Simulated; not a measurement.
Input and output of a single-point calculation on SiO₂ (P3_121) from a database of computed structures (PBE). The cell was relaxed with r2SCAN and then strained (epitaxial -2.0 % in the xy plane, free normal strain +0.51 %), with the atoms relaxed again with r2SCAN; k points keep the names of the unstrained zone.

The input:
```yaml
crystal:
  lattice:
    - [4.821154108, 0.0, 0.0]
    - [-2.410577054, 4.1752419331, 0.0]
    - [0.0, 0.0, 5.4426494507]
  atoms:
    - { symbol: Si, position: [0.5363867441, 0.5363867441, 0.0] }
    - { symbol: Si, position: [0.0, 0.4636132559, 0.6666666667] }
    - { symbol: Si, position: [0.4636132559, 0.0, 0.3333333333] }
    - { symbol: O, position: [0.2788433492, 0.4096682686, 0.7783073771] }
    - { symbol: O, position: [0.5903317314, 0.8691750807, 0.1116407104] }
    - { symbol: O, position: [0.1308249193, 0.7211566508, 0.4449740438] }
    - { symbol: O, position: [0.4096682686, 0.2788433492, 0.2216926229] }
    - { symbol: O, position: [0.7211566508, 0.1308249193, 0.5550259562] }
    - { symbol: O, position: [0.8691750807, 0.5903317314, 0.8883592896] }
kpoints:
  mp_grid: { grid: [6, 6, 6] }
  band_path:
    path:
      - [0.0, 0.0, 0.0]
      - [0.5, 0.0, 0.0]
      - [0.3333333333, 0.3333333333, 0.0]
      - [0.0, 0.0, 0.5]
      - [0.5, 0.0, 0.5]
      - [0.3333333333, 0.3333333333, 0.5]
      - [0.0, 0.0, 0.05]
    npoints: 1
hamiltonian:
  xc: pbe
scf:
  occupations: { method: fermi_dirac, width: 0.02 }
  n_extra_bands: 6
output:
  forces: true
  stress: true
  eigenvalues: true
```

Command: `dft run input.yaml --threads 2 --pin off --max-ram 20275MiB --backend cpu --events-out ev --progress --plain --runs-dir out`. It took 4.7 s on 2 threads of AMD EPYC 7R13 Processor (Zen 3), with other jobs on the host, load about 2.1 per core; peak host memory 0.39 GiB.

Main lines of the log:
```
scf.n_extra_bands = 6 over 24 filled bands (N_el = 48.0): the run solves 30 bands
Pseudopotential: Si, paw, valence charge 4, recommended cutoff 420 eV (normal)
Pseudopotential: O, paw, valence charge 6, recommended cutoff 420 eV (normal)
Functional definition: PBE
Crystal: 9 atoms, lattice volume = 109.558 Å³
Basis set: ecut = 420 eV, 2131 PW (Γ)
Symmetry: 6 space group operations
Space group: P3121 (ITA 152)
k-points: 34 of 216 (time reversal used)
NSCF: frozen V_eff on 7 k-points
Free energy (F): -5322.071455 eV
Fermi energy:    5.890041 eV
--- Per-component energies (eV) ---
  E_band       = -188.695792
  E_kinetic    = 1210.640867
  E_local      = -2861.035099
  E_nonlocal   = 361.407324
  E_hartree    = 1021.585437
  E_xc         = -613.918014
  E_vxc        = -712.758518
  E_paw        = -2494.066635
  E_vpaw       = -230.138313
  E_ewald      = -1946.700906
--- Forces (eV/Å), atoms counted from 1 ---
  atom   1  Si    -0.01274    -0.02207      0.00000
  atom   2  Si    -0.01274      0.02207      0.00000
  atom   3  Si      0.02548      0.00000      0.00000
  atom   4  O       0.12830    -0.21574    -0.14557
  atom   5  O       0.12268      0.21898    -0.14557
  atom   6  O     -0.25099    -0.00325    -0.14557
  atom   7  O     -0.25099      0.00325      0.14557
  atom   8  O       0.12268    -0.21898      0.14557
  atom   9  O       0.12830      0.21574      0.14557
--- Stress (GPa, compression-positive) ---
        7.673688       0.000000       0.000000
        0.000000       7.673688       0.000000
        0.000000       0.000000       5.984313
  P = ⅓ Tr σ = 7.1106 GPa (71.106 kbar)
```

The file bands.tsv (bands near the Fermi energy, numbered from 0, rounded):
```tsv
# k_distance	band_19	band_20	band_21	band_22	band_23	band_24	band_25	band_26	band_27
# fermi_ev = 5.890041
# [0, 0, 0] at k_distance = 0.000000
# [0.5, 0, 0] at k_distance = 0.752434
# [0.3333333333, 0.3333333333, 0] at k_distance = 1.186851
# [0, 0, 0.5] at k_distance = 2.229950
# [0.5, 0, 0.5] at k_distance = 2.982384
# [0.3333333333, 0.3333333333, 0.5] at k_distance = 3.416802
# [0, 0, 0.05] at k_distance = 4.429102
# levels_relative_to = fermi_ev
0.000	-4.092	-4.092	-3.848	-3.303	-3.303	3.007	6.285	6.285	6.977
0.752	-4.127	-3.992	-3.754	-3.340	-3.091	5.340	6.078	6.602	6.706
1.187	-4.147	-4.147	-3.478	-3.478	-3.052	5.934	5.934	6.465	7.525
2.230	-4.479	-4.246	-3.338	-3.338	-3.118	4.993	4.993	6.095	6.606
2.982	-4.149	-3.940	-3.917	-3.618	-3.186	5.939	6.360	6.688	6.971
3.417	-3.979	-3.979	-3.782	-3.584	-3.584	6.029	6.768	6.768	7.092
4.429	-4.148	-4.060	-3.841	-3.320	-3.271	3.033	6.207	6.356	6.910
```
In order the rows are Γ, M, K, A, L, H, Γ–A (0.10).

With PBE the valence top lies at K and the conduction bottom at Γ, 6.06 eV higher; the smallest vertical gap, at Γ–A (0.10 of the way from Γ), is 6.30 eV. The gap is the least over the mesh and the extra points. With the atoms held, the mean pressure is +7.11 GPa (compression positive). The largest force is 0.29 eV/Å.

Spin-unpolarised throughout; all numbers are computed.
